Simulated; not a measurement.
Computed with an electronic-structure code, DFT PBE, scalar-relativistic, plane waves, PAW. Settings: cutoff 420 eV, Γ-centred meshes no coarser than 0.19 Å⁻¹ for metals and 0.3 Å⁻¹ for insulators (2π included), Gaussian smearing.

Temperature and zero-point effects are left out. The comparison covers the computed candidates alone. The k mesh leaves about 4 meV/atom of noise in metals. No run is spin-polarised.

13 distinct structures were compared, and only named types are asked about.

Task: Which is lower for ZnS, the wurtzite or the rock salt structure, and by how much?

Result: The wurtzite structure, by 317 meV/atom. It takes 20.2 Å³/atom against 16.6.

Task: Which is lower for ZnS, the rock salt or the zinc blende structure, and by how much?

Result: The zinc blende structure, by 320 meV/atom. It takes 20.2 Å³/atom against 16.6.

Time and hardware: 31 of the runs behind this (PBE cell relaxation) needed 1.6 s to 16 min of wall time each (median 20 s), on 1 to 8 threads of various AMD EPYC, Arm Neoverse and Intel Xeon processors (where recorded). Some shared hosts; development build.
